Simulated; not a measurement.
## NbPO5, one structure, two calculations

Cell: an entry of the Crystallography Open Database (COD) (the cell was measured well above room temperature), ions relaxed with PBE at fixed cell.

Space group P4/nmm:1 (No. 129); a = 6.4043, c = 4.1217 Å.

| site | Wyckoff | site symmetry | x | y | z |
| --- | --- | --- | --- | --- | --- |
| Nb | 2c | 4mm | 0.5000 | 0.0000 | 0.7877 |
| P | 2b | -4m2 | 0.5000 | 0.5000 | 0.5000 |
| O5 | 2c | 4mm | 0.5000 | 0.0000 | 0.2162 |
| O7 | 8i | .m. | 0.0000 | 0.1941 | 0.2815 |

One atom of each set is listed.

First run. The numbers come from a DFT calculation (PBE, plane waves and PAW, scalar-relativistic, 420 eV cutoff, Γ-centred 4×4×6 k-points, Fermi–Dirac smearing 0.02 eV).

```
site  V_zz (10²¹ V/m²)     η
  Nb              1.15  0.00
   P              0.96  0.00
  O5             -0.34  0.00
  O7              9.90  0.00
```

Second run. The same atoms and settings, except that the functional is r2SCAN and the cutoff is 500 eV.

(1) Given the first result, estimate the second.

Answers

(1) 

```
site   V_zz     η  change of V_zz
  Nb   1.93  0.00           +0.78
   P   0.92  0.00           -0.04
  O5  -0.22  0.00           +0.12
  O7  10.08  0.00           +0.18
```

The largest change of V_zz is on Nb, from 1.15 to 1.93. In per cent, |V_zz| changes by +68 on Nb, -4 on P, +2 on O (all sites that start above 0.5).

Without spin–orbit coupling (the program notes it for Nb) the gradients can shift by some per cent, and by up to a factor of two, as the program warns.
For the first run: At this cell the principal stresses reach 6 GPa in size with PBE, which can matter for small gradients.
For the second run: The largest force is 0.5 eV/Å, so the atoms aren't at the calculated equilibrium and relaxing them would move these values.

Time and hardware: of two timed runs behind this (inputs of 14 atoms), the shorter took 28 s of wall time and the longer 48 s, on one thread of AMD EPYC 7R13 (Zen 3). Launch command: `dft run input.yaml --threads 1 --pin off --max-ram 2560MiB --backend cpu --events-out ev --progress --plain --runs-dir out`. The hosts were shared, so the times are rough. The program was a development build.
